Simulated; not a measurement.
Set up this calculation, as the native input.

```
Task                : single point
Functional          : PBE
Potentials or basis : built-in PAW
Cutoff              : 420 eV (not typed: the program's choice for these potentials)
k mesh              : 7 × 4 × 5
Occupations         : fermi-dirac, width 0.05 eV
Spin                : collinear spin, ferrimagnetic start
Starting moments    : [1.0, -0.5, 0.0, 0.0, 0.0, 0.0] μB
Hubbard terms       : Ni d U = 6 eV
Hubbard projectors  : ortho-atomic (the default)
Double counting     : fll (the default)
```

The system is NiO2.

```xyz
6
Lattice="1.3994 2.4238 0.0000 -4.1982 2.4238 0.0000 0.0000 0.0000 4.6183" Properties=species:S:1:pos:R:3 pbc="T T T"
Ni    0.0000    0.0000    2.3091
Ni   -1.3994    2.4238    2.3091
O     0.0000    1.6159    1.3576
O    -2.7988    1.6159    1.3576
O    -2.7988    3.2318    3.2607
O    -1.3994    0.8079    3.2607
```

The cell comes from a database or a generator and needn't be the stable form of this composition.

The cell isn't the ideal one: another cell of the same crystal, with 6 atoms.

One way to write it, as run:

input.yaml

```yaml
crystal:
  lattice:
    - [1.3993909325, 2.4238161948, 0.0]
    - [-4.1981727975, 2.4238161948, 0.0]
    - [0.0, 0.0, 4.618273]
  atoms:
    - { symbol: Ni, position: [0.0, 0.0, 0.5], spin: 1.0 }
    - { symbol: Ni, position: [0.5, 0.5, 0.5], spin: -0.5 }
    - { symbol: O, position: [0.5, 0.1666666667, 0.293961] }
    - { symbol: O, position: [0.0, 0.6666666667, 0.293961] }
    - { symbol: O, position: [0.5, 0.8333333333, 0.706039] }
    - { symbol: O, position: [0.0, 0.3333333333, 0.706039] }
hamiltonian:
  xc: pbe
  pseudopotentials: { kind: paw }
  hubbard: { sites: [{ species: Ni, l: d, u_eff: 6.0 }] }
magnetization:
  spin_polarized: true
kpoints:
  mp_grid: { grid: [7, 4, 5] }
scf:
  occupations: { method: fermi_dirac, width: 0.05 }
output:
  forces: true
  stress: true
  eigenvalues: true
```

Potentials or basis: built-in PAW.

The run is started by

```sh
$ dft run input.yaml --threads 2 --pin off --max-ram 5632MiB --backend cpu --events-out ev --progress --plain --runs-dir out
```

Results of the run:

| Item | Value |
| --- | --- |
| Pressure | 3.7 GPa |
| Largest force | 0.146 eV/Å |
| Band gap on the k mesh | 1.41 eV |
| Net moment | 0.00 μB per cell |
| Absolute moment | 0.00 μB per cell |

Caveat: the magnetic or orbital state may not be the lowest; odd divisions of the mesh miss points on the zone boundary, where band edges often lie, so the gap on the mesh can be too wide; the pressure holds a Pulay correction of +0.9 GPa for the finite cutoff; the starting moments weren't kept.

It took 52 s on 2 threads of Arm Neoverse V2, with other jobs on the host, peak memory 0.51 GiB.
